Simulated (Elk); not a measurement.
A run of Elk 11.2.3 (patched build):

elk.in

```
tasks
  0
  21

xctype
  100 208 12

rgkmax
  8.0

gmaxvr
  14.0

lmaxapw
  9

lmaxo
  8

nrmtscf
  1.5

nempty
  8

epsengy
  1e-05

maxscl
  120

stype
  3

swidth
  0.001837466

mixtype
  1

beta0
  0.15

metagga
  .true.

plot1d
  10 80
  0.0 0.0 0.0
  0.5 0.0 0.5
  0.5 0.25 0.75
  0.375 0.375 0.75
  0.0 0.0 0.0
  0.5 0.5 0.5
  0.625 0.25 0.625
  0.5 0.25 0.75
  0.5 0.5 0.5
  0.375 0.375 0.75

sppath
  './'

avec
  0.00000000000 4.58258585222 4.58258585222
  4.58258585222 0.00000000000 4.58258585222
  4.58258585222 4.58258585222 0.00000000000

atoms
  2
  'S.in'
  1
  0.7500000000 0.7500000000 0.7500000000   0.000 0.000 0.000
  'Be.in'
  1
  0.0000000000 0.0000000000 0.0000000000   0.000 0.000 0.000

ngridk
  9 9 9
```

The input S.in:

```
 'S'                                        : spsymb
 'sulphur'                                  : spname
  -16.0000                                  : spzn
   58450.91931                              : spmass
  0.500000E-06    2.0400    35.5775    400    : rminsp, rmt, rmaxsp, nrmt
   7                                        : nstsp
   1   0   1   2.00000  T                   : nsp, lsp, ksp, occsp, spcore
   2   0   1   2.00000  T
   2   1   1   2.00000  T
   2   1   2   4.00000  T
   3   0   1   2.00000  F
   3   1   1   2.00000  F
   3   1   2   2.00000  F
   1                                        : apword
    0.1500   0  F                           : apwe0, apwdm, apwve
   0                                        : nlx
  4    : nlorb
   0   2                                    : lorbl, lorbord
    0.1500   0  F                           : lorbe0, lorbdm, lorbve
    0.1500   1  F
   1   2                                    : lorbl, lorbord
    0.1500   0  F                           : lorbe0, lorbdm, lorbve
    0.1500   1  F
   0   2                                    : lorbl, lorbord
    0.1500   0  F                           : lorbe0, lorbdm, lorbve
   -0.6346   0  T
   2   2
    0.3000   0  F
    0.3000   1  F
```

File Be.in:

```
 'Be'                                       : spsymb
 'beryllium'                                : spname
  -4.00000                                  : spzn
   16428.20280                              : spmass
  0.100000E-05    1.6600    40.4673    300    : rminsp, rmt, rmaxsp, nrmt
   2                                        : nstsp
   1   0   1   2.00000  T                   : nsp, lsp, ksp, occsp, spcore
   2   0   1   2.00000  F
   1                                        : apword
    0.1500   0  F                           : apwe0, apwdm, apwve
   0                                        : nlx
   2                                        : nlorb
   0   2                                    : lorbl, lorbord
    0.1500   0  F                           : lorbe0, lorbdm, lorbve
    0.1500   1  F
   1   2                                    : lorbl, lorbord
    0.1500   0  F                           : lorbe0, lorbdm, lorbve
    0.1500   1  F
```

Potentials or basis: APW+lo.

Command:

```bash
$ OMP_NUM_THREADS=4 elk
```

Hardware: 4 threads of Intel(R) Xeon(R) Processor @ 2.50GHz (Skylake/Cascade Lake) (shared host).

Problem. Estimate the wall time of this run.

Solution. It took 67 s on 4 threads of Intel(R) Xeon(R) Processor @ 2.50GHz (Skylake/Cascade Lake) (shared host), peak memory 0.16 GiB. Counts: scf iterations 18, k points 55, basis 281.
